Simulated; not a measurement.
**YPd$_{3}$ under pressure**

Method: DFT PBEsol, scalar-relativistic, plane waves, PAW. Plane waves to 420 eV; Γ-centred k mesh 10×10×10; Fermi-Dirac smearing of 0.15 eV. No spin polarisation. Phonons by linear response, acoustic sum rule imposed.

The cell, relaxed at this level:
```
Y Pd
1.0
     4.05735    0.00000    0.00000
     0.00000    4.05735    0.00000
     0.00000    0.00000    4.05735
Y Pd
1 3
Direct
  0.00000 0.00000 0.00000
  0.00000 0.50000 0.50000
  0.50000 0.00000 0.50000
  0.50000 0.50000 0.00000
```

In a metal, frequencies and elastic constants depend on the k mesh and the smearing, soft modes and shear constants most.

Problem. The cell is relaxed again at 2 and 6 GPa. How do volume, gap and optical modes at Γ (cm⁻¹, counted from the lowest optical one; a degenerate one stands once) change?

Solution.
|  | 0 GPa | 2 GPa | 6 GPa |
| --- | --- | --- | --- |
| V/V0 | 1.000 | 0.987 | 0.963 |
| gap (eV) | 0.00 | 0.00 | 0.00 |
| mode 1 | 128 | 133 | 141 |
| mode 4 | 139 | 143 | 150 |
| mode 7 | 192 | 198 | 209 |

Timing: 3 timed runs behind this (PBEsol phonon) needed 4.1 to 4.3 min of wall time each, on one thread of Arm Neoverse V1. Launch command: `dft run input.yaml --threads 1 --pin off --max-ram 3072MiB --backend cpu --events-out ev --progress --plain --runs-dir out`. The hosts were shared with other jobs. The program was a development build.
